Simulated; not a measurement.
Crystal: V.

```
CELL_PARAMETERS angstrom
-0.07565 2.04813 1.85486
1.90213 0.02634 1.75288
1.88239 1.92639 0.04608
ATOMIC_POSITIONS crystal
V 0.00000 0.00000 0.00000
```

This isn't the form of V at room conditions, which is bcc.

The cell isn't the ideal one: cell sheared at random, sigma 0.06, atoms nudged by 0.01 Å.

Base run:

| Item | Value |
| --- | --- |
| Program | unnamed code |
| Functional | PBE |
| Potentials or basis | built-in PAW |
| Cutoff | 420 eV (not typed: the program's choice for these potentials) |
| k mesh | 10 × 10 × 10 |
| Occupations | fermi-dirac, width 0.05 eV |
| Spin | collinear spin, ferromagnetic start |
| Starting moments | [3.0] μB |
| Fixed moment | 3 μB |

Its results: pressure 42.6 GPa; site moments V +2.35 μB.

The run is repeated on the same cell with these changes: fixed moment from 3 μB to 0.5 μB; moments at the start from [3.0] to [0.5]. What comes out?

Pressure 4.3 GPa; site moments V +0.40 μB.

Caveats: the total moment is fixed, so each spin has its own Fermi level; the thresholds are loose for stress; the pressure on the cell as given is tens of GPa (some runs).

Cost: of two timed runs behind this (PBE single point), the shorter took 8.1 s of wall time and the longer 8.9 s, on 2 threads of Arm Neoverse V1. Launch command: `dft run input.yaml --threads 2 --pin off --max-ram 5632MiB --backend cpu --events-out ev --progress --plain --runs-dir out`. The hosts were shared with other jobs. The program was a development build.
